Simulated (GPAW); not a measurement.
# GaAs (Imm2) in GPAW: reference runs

Reference runs on GaAs: the cell as given and a disturbed copy.

Everything below comes from runs of GPAW 26.7.0. Logs are shortened: lines on timing, memory, paths and dates and some standing lists are left out, and cuts for length are marked. The log counts tension as positive stress, the text compression.

### 1 Starting point

The structure is orthorhombic, space group Imm2 (No. 44). The conventional cell has a = 4.956 Å, b = 5.263 Å, c = 2.970 Å, α = 90.00°, β = 90.00°, γ = 90.00°. Around As (site symmetry mm2) lie 4 Ga at 2.67 to 2.69 Å and 2 As at 2.97 Å. Ga (site symmetry mm2) has 4 As at 2.67 to 2.69 Å and 2 Ga at 2.97 Å as nearest neighbours.

Measurements of this composition are mostly on another form, of space group No. 216.

### 2 Single point, PBE

run.py reads:

```python
from ase import Atoms
from ase.dft.bandgap import bandgap
from ase.io import write
from ase.units import GPa
from gpaw import GPAW, PW

atoms = Atoms(['As', 'Ga'],
              cell=[[-2.47805, 2.631704, 1.484833],
                    [2.47805, -2.631704, 1.484833],
                    [2.47805, 2.631704, -1.484833]],
              scaled_positions=[[0.952416, 0.952416, 0.0],
                                [0.602063, 0.102063, 0.5]],
              pbc=True)

calc = GPAW(mode=PW(600),
            xc='PBE',
            kpts={'size': (10, 10, 10), 'gamma': True},
            occupations={'name': 'fermi-dirac', 'width': 0.05},
            nbands=11,
            convergence={'density': 1e-05, 'energy': 1e-05},
            maxiter=150,
            txt='gpaw.txt')
atoms.calc = calc
energy = atoms.get_potential_energy()
forces = atoms.get_forces()
stress = atoms.get_stress()
calc.write('gs.gpw')
write('result.traj', atoms)
print(f'Energy: {energy:.6f} eV')
print('Forces (eV/A):')
print(forces.round(4))
print('Stress (GPa):', (stress / GPa).round(3))
print('Fermi level:', round(calc.get_fermi_level(), 4), 'eV')
print(f'Gap: {bandgap(calc)[0]:.4f} eV, direct: {bandgap(calc, direct=True)[0]:.4f} eV')
```

Potentials or basis: GPAW PAW data sets (gpaw-data 1.2.1), pw.

Command:

```
> OMP_NUM_THREADS=1 python run.py
```

gpaw.txt:

```text
__  _  _
 | _ |_)|_||  |
 |__||  | ||/\| - 26.7.0

Input parameters:
  mode=PW(ecut=600.0),
  convergence={'density': 1e-05, 'energy': 1e-05},
  kpts=MonkhorstPack(size=(10, 10, 10), gamma=True),
  maxiter=150,
  nbands=11,
  occupations=Occupations(name='fermi-dirac', width=0.05),
  xc=XC(name='PBE')

Diagonalizing LCAO Hamiltonian
Converting LCAO to pw mode

       As

         Ga

Atoms  # Å, Bohr magnetons
|   | symbol |        x |         y |        z |    initial magnetic moments |
|---|--------|----------|-----------|----------|-----------------------------|
| 0 |     As | 0.000000 | -0.000000 | 2.828357 | ( 0.0000,  0.0000,  0.0000) |
| 1 |     Ga | 0.000000 |  2.631704 | 0.303093 | ( 0.0000,  0.0000,  0.0000) |

Unit cell  # Å
| periodic |         x |         y |         z |  lengths |     angles |
|----------|-----------|-----------|-----------|----------|------------|
|      yes | -2.478050 |  2.631704 |  1.484833 | 3.907854 | 101.290456 |
|      yes |  2.478050 | -2.631704 |  1.484833 | 3.907854 |  95.333813 |
|      yes |  2.478050 |  2.631704 | -1.484833 | 3.907854 | 135.337444 |

Number of symmetries: 4
Symmetry operations  # r_c * U_cc + t_c -> r_c
|   | kind |            matrix            |
|---|------|------------------------------|
| 0 |  σ   |  1, 1, 1,  0, 0,-1,  0,-1, 0 |
| 1 |  E   |  1, 0, 0,  0, 1, 0,  0, 0, 1 |
| 2 |  C2  |  0, 1, 0,  1, 0, 0, -1,-1,-1 |
| 3 |  σ   |  0, 0,-1,  1, 1, 1, -1, 0, 0 |

BZ-sampling:
  Number of BZ points: 1000
  Number of IBZ points: 171

  Monkhorst-Pack size: [10, 10, 10]
  Monkhorst-Pack shift: [0.05, 0.05, 0.05]

K-points  # in reciprocal-cell coordinates
|     |                                coordinates |     weight |
|-----|--------------------------------------------|------------|
|   0 | (  0.00000000,   0.00000000,   0.00000000) | 0.00100000 |
|   1 | (  0.10000000,  -0.10000000,  -0.10000000) | 0.00200000 |
|   2 | (  0.10000000,  -0.10000000,   0.00000000) | 0.00400000 |
|   3 | (  0.10000000,  -0.10000000,   0.10000000) | 0.00200000 |
|   4 | (  0.10000000,   0.00000000,  -0.10000000) | 0.00400000 |
|   5 | (  0.10000000,   0.00000000,   0.00000000) | 0.00400000 |
|   6 | (  0.10000000,   0.10000000,  -0.10000000) | 0.00200000 |
|   7 | (  0.20000000,  -0.20000000,  -0.20000000) | 0.00200000 |
|   8 | (  0.20000000,  -0.20000000,  -0.10000000) | 0.00400000 |
|   9 | (  0.20000000,  -0.20000000,   0.00000000) | 0.00400000 |
| ... |                                            |            |
| 170 | (  0.50000000,   0.50000000,   0.50000000) | 0.00100000 |

Plane wave coefficients: 1312
Cutoff: 600.0 eV

Spin-components: 1 (collinear spins)
Bands:           11
Projectors:      10
Spin-degeneracy: 2
Datatype:        complex128

Parallelization:
  kpt:    1
  domain: 1
  band:   1

Density:
  Valence electrons: 8.0
  Components: 1
  Grid points: [24 24 24]
  Charge: 0.0  # |e|

Potential:
  Grid points: [24 24 24]

species:
  As:
    name:    Arsenic
    Z:       33.0
    valence: 5
    core:    28
    charge:  0.0  # [|e|]
    compensation charges:
      type: gauss
      rc: 0.33  # [Å]
      lmax: 2
    cutoffs:
      filter: 1.87  # [Å]
      core: 2.96  # [Å]
    projectors
    | kind |    occ | energy [eV] | rcut [Å] |
    |------|--------|-------------|----------|
    |   4s |  2.000 |     -14.487 |    1.058 |
    |   4p |  3.000 |      -5.196 |    1.058 |
    |    s |        |      12.725 |    1.058 |
    |    p |        |      22.016 |    1.058 |
    |    d |        |       0.000 |    1.058 |

    Using partial waves for As as LCAO basis

  Ga:
    name:    Gallium
    Z:       31.0
    valence: 3
    core:    28
    charge:  0.0  # [|e|]
    compensation charges:
      type: gauss
      rc: 0.37  # [Å]
      lmax: 2
    cutoffs:
      filter: 2.06  # [Å]
      core: 4.17  # [Å]
    projectors
    | kind |    occ | energy [eV] | rcut [Å] |
    |------|--------|-------------|----------|
    |   4s |  2.000 |      -8.945 |    1.164 |
    |   4p |  1.000 |      -2.580 |    1.164 |
    |    s |        |      18.266 |    1.164 |
    |    p |        |      24.631 |    1.164 |
    |    d |        |       0.000 |    1.164 |

    Using partial waves for Ga as LCAO basis

Reference energy: -114387.645129  # eV

eigensolver:
  PPCG
  Converge bands: occupied
  niter=2

density mixing:
  MSR1-Mixer
  Pratt-step length: 0.05
  Maximum mixing coefficient: 0.75
  Old densities: 10
  SVD Regularization: 0.005
  Good broyden scale: 1.0
  Trust region scale: 1.0
  Backstep threshold: 4.0
  History deletion threshold: 6.0
  Fourier metric: weight=20.0, sigma=0.015

occupation numbers:
  Fermi-Dirac:
    width: 0.0500  # eV

poisson solver:
  ecut: 4800.0  # eV

xc functional:
  name: PBE with 2 nearest neighbor stencil

convergence criteria:
- Maximum integral of absolute [dens]ity change: 1e-05 electrons / valence electron
- Maximum [total energy] change in last 3 cyles: 1e-05 eV / valence electron
- Maximum integral of absolute [eigenst]ate change: 4e-08 eV^2 / valence electron
maximum number of iterations: 150

SCF iterations
|iter     | |      energy | eigst |  dens |
|---------|-|-------------|-------|-------|
|iter:   1| |   -7.606856 | -0.88 |       |
|iter:   2| |   -7.600831 | -3.19 | -1.14 |
|iter:   3| |   -7.574752 | -3.05 | -1.17 |
|iter:   4| |   -7.575253 | -4.39 | -1.76 |
|iter:   5| |   -7.575252 | -5.21 | -2.38 |
|iter:   6| |   -7.575255c| -6.22 | -2.93 |
|iter:   7| |   -7.575255c| -8.17c| -3.96 |
|iter:   8| |   -7.575255c| -7.78c| -4.41 |
|iter:   9| |   -7.575255c| -8.81c| -5.20c|

Converged in 9 steps
Energy contributions relative to reference atoms: (reference = -114387.645129)

Energy contributions:
  Kinetic:          14.637261
  Coulomb:         -12.721621
  Zero:              0.005747
  External:          0.000000
  Xc:               -9.491923
  Entropy:          -0.009437
  Spinorbit:         0.000000
  ----------------------------
  Free energy:      -7.579974
  Extrapolated:     -7.575255

dipole moment: (-13.184258, -3.486204, 11.047135)  # |e|*Ang

Fermi level: 6.792
Eigenvalues  # (at kpt = [0.000, 0.000, 0.000])
| band index |      eig [eV] | occ [0-2] |
|------------|---------------|-----------|
|          0 |        -6.620 |     2.000 |
|          1 |         3.781 |     2.000 |
|          2 |         4.518 |     2.000 |
|          3 |         4.876 |     2.000 |
|          4 |        10.788 |     0.000 |
|          5 |        11.100 |     0.000 |
|          6 |        14.468 |     0.000 |
|          7 |        15.437 |     0.000 |
|          8 |        16.055 |     0.000 |
|          9 |        17.432 |     0.000 |
|         10 |        18.361 |     0.000 |

No gap
No difference between direct/indirect transitions

Forces  # eV/Ang
|       x |       y |        z |
|---------|---------|----------|
| 0.00000 | 0.00000 | -0.00660 |  # As   0
| 0.00000 | 0.00000 |  0.00661 |  # Ga   1

Stress tensor  # eV/Ang^3
|         x |        y |         z |
|-----------|----------|-----------|
| -0.003888 | 0.000000 |  0.000000 |
|  0.000000 | 0.003863 |  0.000000 |
|  0.000000 | 0.000000 | -0.000184 |

# Writing to gs.gpw (mode='')
```

Run time: 42 s. Hardware: 1 thread of Arm Neoverse V2, shared host; peak memory 0.22 GiB.

What came out:

* Free energy: -7.5800 eV
* Pressure: 0.0 GPa
* Largest force: 0.007 eV/Å
* Band gap on the k mesh: none (metal or under the smearing width)

Forces on the atoms (eV/Å):
```
As   0.000  0.000 -0.007
Ga   0.000  0.000  0.007
```

Levels at points of the mesh, in eV from the Fermi level:
```csv
k point,band 1,band 2,band 3,band 4,band 5,band 6,band 7
"(0.00, 0.00, 0.00)",-13.41,-3.01,-2.27,-1.92,4.00,4.31,7.68
"(0.50, 0.00, 0.00)",-9.86,-6.22,-1.95,-1.34,-0.82,2.15,3.46
"(0.50, 0.00, 0.50)",-9.79,-5.73,-2.68,-2.05,-1.88,3.33,4.32
"(0.50, 0.50, 0.00)",-11.93,-8.62,-0.38,2.03,2.80,2.99,4.12
"(0.50, 0.50, 0.50)",-10.87,-5.88,-5.64,-5.38,2.86,6.24,10.76
```

### 3 Single point, PBE (atoms moved at random, drawn with an rms of 0.05 Å)

run.py: that of step 2 with these lines changed.

```diff
@@ -1,4 +1,3 @@
-from ase import Atoms
 from ase.dft.bandgap import bandgap
-from ase.io import write
+from ase.io import read, write
 from ase.units import GPa
@@ -6,9 +5,3 @@
 
-atoms = Atoms(['As', 'Ga'],
-              cell=[[-2.47805, 2.631704, 1.484833],
-                    [2.47805, -2.631704, 1.484833],
-                    [2.47805, 2.631704, -1.484833]],
-              scaled_positions=[[0.952416, 0.952416, 0.0],
-                                [0.602063, 0.102063, 0.5]],
-              pbc=True)
+atoms = read('POSCAR')
```

POSCAR reads:

```
GaAs
1.0
   -2.4780500000      2.6317040000      1.4848330000
    2.4780500000     -2.6317040000      1.4848330000
    2.4780500000      2.6317040000     -1.4848330000
As Ga
1 1
Direct
    0.9637380000      0.9521970000      0.0001050000
    0.6010810000      0.0988650000      0.4944570000
```

Potentials or basis: GPAW PAW data sets (gpaw-data 1.2.1), pw.

Command:

```
> OMP_NUM_THREADS=1 python run.py
```

Run time: 2 min. Hardware: 1 thread of Arm Neoverse V2, shared host; peak memory 0.4 GiB.

The run converged. Its results:

```
Free energy            : -7.5770 eV
Pressure               : 0.1 GPa
Largest force          : 0.144 eV/Å
Band gap on the k mesh : none (metal or under the smearing width)
```

Forces in eV/Å, atoms in the order of the input:
```
As   0.022 -0.141 -0.016
Ga  -0.022  0.141  0.016
```

Stress tensor (GPa, compression positive):
```
 0.38  0.00  0.10
 0.00 -0.25  0.08
 0.10  0.08  0.05
```

Levels at points of the mesh, in eV from the Fermi level:
```tsv
k point	band 1	band 2	band 3	band 4	band 5	band 6	band 7
(0.00, 0.00, 0.00)	-13.42	-3.01	-2.27	-1.93	3.99	4.30	7.70
(0.00, 0.00, 0.50)	-11.94	-8.62	-0.39	2.04	2.77	3.02	4.11
(0.00, 0.50, 0.00)	-9.79	-5.73	-2.67	-2.09	-1.87	3.35	4.33
(0.00, 0.50, 0.50)	-9.87	-6.19	-1.98	-1.29	-0.82	2.06	3.55
(0.50, 0.00, 0.00)	-9.84	-6.27	-1.94	-1.35	-0.80	2.17	3.40
(0.50, 0.00, 0.50)	-9.79	-5.71	-2.69	-2.08	-1.87	3.33	4.35
(0.50, 0.50, 0.00)	-11.94	-8.62	-0.39	2.04	2.78	3.01	4.11
(0.50, 0.50, 0.50)	-10.88	-5.95	-5.58	-5.37	2.84	6.28	10.78
```
